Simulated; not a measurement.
# TiAu (P-6m2): a series of runs

One crystal, TiAu, is run at these levels: LDA; tasks: single point, equation of state.

Program: an electronic-structure code. These are calculated values, not measurements. Logs are shortened: lines on timing, memory, paths and dates and some standing lists are left out, and cuts for length are marked.

## 1. The crystal as given

It takes space group P-6m2 (No. 187, hexagonal). The conventional cell has a = 2.986 Å, b = 2.986 Å, c = 4.554 Å, α = 90.00°, β = 90.00°, γ = 120.00°. Around Au (site symmetry -6m2) lie 6 Ti at 2.86 Å and 6 Au at 2.99 Å. Ti (site symmetry -6m2) is surrounded by 6 Au at 2.86 Å and 6 Ti at 2.99 Å.

Measurements of this composition are mostly on another form, of space group No. 51.

## 2. Single point, LDA, 16.53 Å³/atom (volume scaled by 0.94)

Contents of input.yaml:

```yaml
crystal:
  lattice:
    - [2.9255103325, 0.0, 0.0]
    - [-1.4627551662, 2.533566267, 0.0]
    - [0.0, 0.0, 4.4610527716]
  atoms:
    - { symbol: Au, position: [0.3333333333, 0.6666666667, 0.5] }
    - { symbol: Ti, position: [0.0, 0.0, 0.0] }
hamiltonian:
  xc: lda
  pseudopotentials: { kind: paw }
kpoints:
  mp_grid: { grid: [10, 10, 6] }
scf:
  occupations: { method: fermi_dirac, width: 0.05 }
output:
  forces: true
  stress: true
  eigenvalues: true
```

Potentials or basis: built-in PAW.

Run with:

```bash
> dft run input.yaml --threads 2 --pin off --max-ram 5632MiB --backend cpu --events-out ev --progress --plain --runs-dir out
```

What it wrote:

```text
Warning: RAYON_NUM_THREADS=2 ignored (pool sized by the plan → 2); use --threads N
Engine: dft, x86_64-unknown-linux-gnu
Pseudopotentials: kind: paw
Pseudopotential: Au, paw, valence charge 19, recommended cutoff 420 eV (normal), Au.paw
Pseudopotential: Ti, paw, valence charge 12, recommended cutoff 420 eV (normal), Ti.paw
Functional definition: SPW92
  exchange = slater_x
  correlation = pw_c
Crystal: 2 atoms, lattice volume = 33.065 Å³
Basis set: ecut = 420 eV, 627 PW (Γ)
Bands: 20, of which v1, the nominal top of the filled ones, is band 16 counted from 1 (15 counted from 0)
Symmetry: 12 space group operations
Space group: P-6m2 (ITA 187), of the structure as read, at distance tolerance 3.2e-5 Å
k-points: 56 of 600 (time reversal used)
Non-local potential: Au, projectors of the file, l = 0: 3, l = 1: 2, l = 2: 2, l = 3: 1
Non-local potential: Ti, projectors of the file, l = 0: 3, l = 1: 2, l = 2: 3, l = 3: 1
PAW form: soft (Blöchl's): semilocal exchange-correlation on the pseudo side does not see the compensation charge
PAW frozen core: Au, regenerated for the run's functional, and the local potential with it (the file was generated under x = pbe(κ = 0.804, μ = 0.2195149727645171), c = pbe(β = 0.06672455060314922))
PAW frozen core: Ti, regenerated for the run's functional, and the local potential with it (the file was generated under x = pbe(κ = 0.804, μ = 0.2195149727645171), c = pbe(β = 0.06672455060314922))
PAW one-centre angular grid: Au, 590 points (default); XC on 64 Gauss nodes
PAW one-centre angular grid: Ti, 590 points (default); XC on 64 Gauss nodes
Initial density: superposition of atomic densities (neutral atoms: chi_scale 0, normalization atom), corrected by the library's trained network
Initial wavefunctions: pseudopotential atomic-orbital guess
Functional: x = slater, c = lda
SCF iter   1: F=—  HF=-15315.659634 eV  |F-HF|=—  |Δ(HF+E_count)|=         —  Δρ=8.93e-3  dr2=2.55e-2  ethr=1.77e-3  ⟨swp⟩=4.1  Hψ=4297  notcnv=0
preconditioner: auto → none  [metal: Δε(μ)=0.046 eV  Ē_g=6.312 eV  σ=0.050 eV  W_gap=0.23  n_scr=8 (ndim 8)  ℏωp=25.0 eV  f_vac=0.000  D(μ)=3.07/eV (n_scr^D=34)  sad-step TF]
SCF iter   2: F=—  HF=-15315.657954 eV  |F-HF|=—  |Δ(HF+E_count)|=   1.68e-3  Δρ=5.74e-3  dr2=1.60e-2  ethr=8.24e-5  ⟨swp⟩=1.0  Hψ=1570  notcnv=0
SCF iter   3: F=—  HF=-15315.655151 eV  |F-HF|=—  |Δ(HF+E_count)|=   2.80e-3  Δρ=9.46e-4  dr2=2.49e-4  ethr=5.16e-5  ⟨swp⟩=2.0  Hψ=1509  notcnv=0
SCF iter   4: F=—  HF=-15315.655093 eV  |F-HF|=—  |Δ(HF+E_count)|=   5.76e-5  Δρ=3.14e-4  dr2=3.60e-5  ethr=8.02e-7  ⟨swp⟩=2.1  Hψ=1950  notcnv=0
SCF iter   5: F=—  HF=-15315.655086 eV  |F-HF|=—  |Δ(HF+E_count)|=   7.04e-6  Δρ=5.97e-5  dr2=9.71e-7  ethr=1.16e-7  ⟨swp⟩=2.1  Hψ=1515  notcnv=0
SCF iter   6: F=-15315.655086 eV  HF=-15315.655086 eV  |F-HF|=2.45e-8  |Δ(HF+E_count)|=   1.37e-7  Δρ=1.25e-5  dr2=3.68e-8  ethr=3.23e-10  ⟨swp⟩=6.0  Hψ=4894  notcnv=0
SCF 1 converged in 6 iterations: F = -15315.655086 eV  dr2 = 3.68e-8
SCF converged after 6 iterations
Free energy (F): -15315.655086 eV
Harris-Foulkes:  -15315.655086 eV  (|F-HF|=2.45e-8)
Internal energy: -15315.629496 eV  (E = F + TS)
E sigma→0 (E₀):  -15315.642291 eV
Entropy (-TS):   -0.025590 eV (-12.795 meV/atom)
Fermi energy:    17.721018 eV
--- Per-component energies (eV) ---
  E_band       = -380.288647
  E_kinetic    = 878.210411
  E_local      = -2654.730907  (includes V_loc(G=0)·N_el)
  E_nonlocal   = 91.085526
  E_hartree    = 1120.383240
  E_xc         = -324.717950
  E_vxc        = -398.412831  (∫ρ·V_xc dr)
  E_paw        = -10421.194057  (= ΣΔE_a)
  E_vpaw       = -537.202994  (= ΣTr[D̂ρ^β])
  E_aug_tail   = 0.001393  (compensation charges beyond the density's cutoff)
  E_ewald      = -4005.515820
  E_core_change = 0.848668  (= ΣΔE_core)
  E_smearing   = -0.025590  (= −TS)
  E_closure    = 0.000000  (closes the sum)
  Σ components = -15315.655086   (vs F -15315.655086, Δ=0.00e0)
--- Forces (eV/Å), atoms counted from 1 ---
  atom   1  Au     0.00000000     0.00000000    -0.00000000
  atom   2  Ti     0.00000000     0.00000000    -0.00000000
  max |Σ_I F_I| component: 1.57e-16 eV/Å
--- Stress (GPa, compression-positive) ---
       -4.133814      -0.000000      -0.000000
       -0.000000      -4.133814       0.000000
       -0.000000       0.000000      -2.627671
  P = ⅓ Tr σ = -3.6318 GPa (-36.318 kbar)
--- Band table (eV; the first three rows and the last of 56) ---
  k-point 0: bands = ["-88.6263", "-40.0041", "-39.8156", "-39.8156", "-38.5822", "-15.2571", "-14.8311", "-14.8311", "8.6171", "11.2965", "12.7389", "12.7389", "13.8255", "13.8255", "16.7551", "17.8433", "18.5666", "18.5666", "20.0826", "20.0826"]
  k-point 1: bands = ["-88.6263", "-40.0066", "-39.8156", "-39.8156", "-38.5792", "-15.2619", "-14.8312", "-14.8312", "8.8048", "11.4171", "12.7207", "12.7207", "13.8181", "13.8181", "15.9410", "17.7251", "18.6273", "18.6273", "20.0949", "20.0949"]
  k-point 2: bands = ["-88.6263", "-40.0114", "-39.8156", "-39.8156", "-38.5733", "-15.2715", "-14.8313", "-14.8313", "9.2233", "11.8461", "12.6880", "12.6880", "13.7970", "13.7970", "14.2995", "17.5733", "18.7791", "18.7791", "20.0877", "20.0877"]
  k-point 55: bands = ["-88.6193", "-39.9855", "-39.9274", "-39.9010", "-38.4939", "-15.2189", "-15.1777", "-15.1247", "11.8713", "12.3056", "12.4374", "12.7094", "12.8977", "17.0246", "17.0542", "17.5786", "18.0809", "19.9917", "21.4482", "23.5210"]
```

Run time: 3.2 s. Hardware: 2 threads of Intel Xeon at 2.50GHz (Skylake/Cascade Lake), shared host; peak memory 0.36 GiB.

Results:

```
Free energy            : -15315.6551 eV
Pressure               : -3.6 GPa
Band gap on the k mesh : none (metal or under the smearing width)
```

Caveat: the PAW data sets come from PBE, with cores solved anew for the run's functional, which leaves a small shift of forces and pressure.

## 3. Single point, LDA, 16.88 Å³/atom (volume scaled by 0.96)

Changes to input.yaml since step 2:

```diff
@@ -2,5 +2,5 @@
   lattice:
-    - [2.9255103325, 0.0, 0.0]
-    - [-1.4627551662, 2.533566267, 0.0]
-    - [0.0, 0.0, 4.4610527716]
+    - [2.9461131967, 0.0, 0.0]
+    - [-1.4730565984, 2.5514088708, 0.0]
+    - [0.0, 0.0, 4.4924696713]
   atoms:
@@ -19 +19,5 @@
   eigenvalues: true
+  write_density: true
+  write_potential: true
+  elf: true
+  volumetric_format: npy
```

Potentials or basis: built-in PAW.

Run with:

```bash
> dft run input.yaml --threads 2 --pin off --max-ram 5632MiB --backend cpu --events-out ev --progress --plain --runs-dir out
```

Wall time 4.1 s (2 threads of Intel Xeon at 2.50GHz (Skylake/Cascade Lake), shared host); peak memory 0.37 GiB.

The run converged. Its results:

- Free energy: -15315.6326 eV
- Pressure: -6.5 GPa
- Band gap on the k mesh: none (metal or under the smearing width)

Caveat: the PAW data sets come from PBE, with cores solved anew for the run's functional, which leaves a small shift of forces and pressure.

## 4. Single point, LDA, 17.24 Å³/atom (volume scaled by 0.98)

Contents of input.yaml:

```yaml
crystal:
  lattice:
    - [2.9664318609, 0.0, 0.0]
    - [-1.4832159304, 2.5690053501, 0.0]
    - [0.0, 0.0, 4.5234531999]
  atoms:
    - { symbol: Au, position: [0.3333333333, 0.6666666667, 0.5] }
    - { symbol: Ti, position: [0.0, 0.0, 0.0] }
hamiltonian:
  xc: lda
  pseudopotentials: { kind: paw }
kpoints:
  mp_grid: { grid: [10, 10, 6] }
scf:
  occupations: { method: fermi_dirac, width: 0.05 }
output:
  forces: true
  stress: true
  eigenvalues: true
```

Run with:

```bash
> dft run input.yaml --threads 2 --pin off --max-ram 5632MiB --backend cpu --events-out ev --progress --plain --runs-dir out
```

Wall time 3.2 s (2 threads of Intel Xeon at 2.50GHz (Skylake/Cascade Lake), shared host); peak memory 0.36 GiB.

Results (log left out):

- Free energy: -15315.5981 eV
- Pressure: -9.1 GPa
- Band gap on the k mesh: none (metal or under the smearing width)

Caveat: the PAW data sets come from PBE, with cores solved anew for the run's functional, which leaves a small shift of forces and pressure.

## 5. Single point, LDA, 17.59 Å³/atom

Changes to input.yaml since step 4:

```diff
@@ -2,5 +2,5 @@
   lattice:
-    - [2.9664318609, 0.0, 0.0]
-    - [-1.4832159304, 2.5690053501, 0.0]
-    - [0.0, 0.0, 4.5234531999]
+    - [2.9864759274, 0.0, 0.0]
+    - [-1.4932379637, 2.5863640209, 0.0]
+    - [0.0, 0.0, 4.554018]
   atoms:
```

Run with:

```bash
> dft run input.yaml --threads 2 --pin off --max-ram 5632MiB --backend cpu --events-out ev --progress --plain --runs-dir out
```

It took 3.1 s on 2 threads of Intel Xeon at 2.50GHz (Skylake/Cascade Lake), shared host; peak memory 0.37 GiB.

The run converged. Its results:

```yaml
Free_energy: -15315.5530 eV
Pressure: -11.4 GPa
Band_gap_on_the_k_mesh: none (metal or under the smearing width)
```

Caveat: the PAW data sets come from PBE, with cores solved anew for the run's functional, which leaves a small shift of forces and pressure.

## 6. Single point, LDA, 17.94 Å³/atom (volume scaled by 1.02)

Changes to input.yaml since step 5:

```diff
@@ -2,5 +2,5 @@
   lattice:
-    - [2.9864759274, 0.0, 0.0]
-    - [-1.4932379637, 2.5863640209, 0.0]
-    - [0.0, 0.0, 4.554018]
+    - [3.0062544901, 0.0, 0.0]
+    - [-1.503127245, 2.6034927586, 0.0]
+    - [0.0, 0.0, 4.5841779385]
   atoms:
@@ -19 +19,5 @@
   eigenvalues: true
+  write_density: true
+  write_potential: true
+  elf: true
+  volumetric_format: npy
```

Potentials or basis: built-in PAW.

Run with:

```bash
> dft run input.yaml --threads 2 --pin off --max-ram 5632MiB --backend cpu --events-out ev --progress --plain --runs-dir out
```

Run time: 4.3 s. Hardware: 2 threads of Intel Xeon at 2.50GHz (Skylake/Cascade Lake), shared host; peak memory 0.38 GiB.

It converged, with:

```yaml
Free_energy: -15315.4987 eV
Pressure: -13.3 GPa
Band_gap_on_the_k_mesh: none (metal or under the smearing width)
```

Caveat: the PAW data sets come from PBE, with cores solved anew for the run's functional, which leaves a small shift of forces and pressure.

## 7. Single point, LDA, 18.29 Å³/atom (volume scaled by 1.04)

Contents of input.yaml:

```yaml
crystal:
  lattice:
    - [3.0257761701, 0.0, 0.0]
    - [-1.5128880851, 2.6203990295, 0.0]
    - [0.0, 0.0, 4.6139461619]
  atoms:
    - { symbol: Au, position: [0.3333333333, 0.6666666667, 0.5] }
    - { symbol: Ti, position: [0.0, 0.0, 0.0] }
hamiltonian:
  xc: lda
  pseudopotentials: { kind: paw }
kpoints:
  mp_grid: { grid: [10, 10, 6] }
scf:
  occupations: { method: fermi_dirac, width: 0.05 }
output:
  forces: true
  stress: true
  eigenvalues: true
```

Run with:

```bash
> dft run input.yaml --threads 2 --pin off --max-ram 5632MiB --backend cpu --events-out ev --progress --plain --runs-dir out
```

Wall time 3.9 s (2 threads of Intel Xeon at 2.50GHz (Skylake/Cascade Lake), shared host); peak memory 0.38 GiB.

The run converged. Its results:

| Quantity | Value |
| --- | --- |
| Free energy | -15315.4363 eV |
| Pressure | -15.1 GPa |
| Band gap on the k mesh | none (metal or under the smearing width) |

Caveat: the PAW data sets come from PBE, with cores solved anew for the run's functional, which leaves a small shift of forces and pressure.

## 8. Single point, LDA, 18.64 Å³/atom (volume scaled by 1.06)

Changes to input.yaml since step 7:

```diff
@@ -2,5 +2,5 @@
   lattice:
-    - [3.0257761701, 0.0, 0.0]
-    - [-1.5128880851, 2.6203990295, 0.0]
-    - [0.0, 0.0, 4.6139461619]
+    - [3.0450491494, 0.0, 0.0]
+    - [-1.5225245747, 2.6370899192, 0.0]
+    - [0.0, 0.0, 4.6433351463]
   atoms:
```

Run with:

```bash
> dft run input.yaml --threads 2 --pin off --max-ram 5632MiB --backend cpu --events-out ev --progress --plain --runs-dir out
```

Run time: 3.2 s. Hardware: 2 threads of Intel Xeon at 2.50GHz (Skylake/Cascade Lake), shared host; peak memory 0.37 GiB.

It converged, with:

```yaml
Free_energy: -15315.3668 eV
Pressure: -16.6 GPa
Band_gap_on_the_k_mesh: none (metal or under the smearing width)
```

Caveat: the PAW data sets come from PBE, with cores solved anew for the run's functional, which leaves a small shift of forces and pressure.

## 9. Equation of state, LDA

Potentials or basis: built-in PAW.

No new run: the results of the series are fitted here.

What came out:

| Item | Value |
| --- | --- |
| Equilibrium volume | 16.15 Å³/atom (rough: see the caveat) |
| Bulk modulus at fixed shape and positions | 165 GPa (rough) |

Energy against volume, from the lowest point:
| volume (Å³/atom) | energy (meV/atom) |
| --- | --- |
| 16.533 | 0.00 |
| 16.884 | 11.25 |
| 17.236 | 28.50 |
| 17.588 | 51.04 |
| 17.940 | 78.20 |
| 18.291 | 109.40 |
| 18.643 | 144.17 |

Caveat: the minimum lies near or beyond the end of the volumes run; the cell was scaled at fixed shape and fractional positions, which overstates the stiffness of a crystal with free parameters, most of all of layers and chains. The run has no spin-orbit coupling, so splittings on Au are missing.
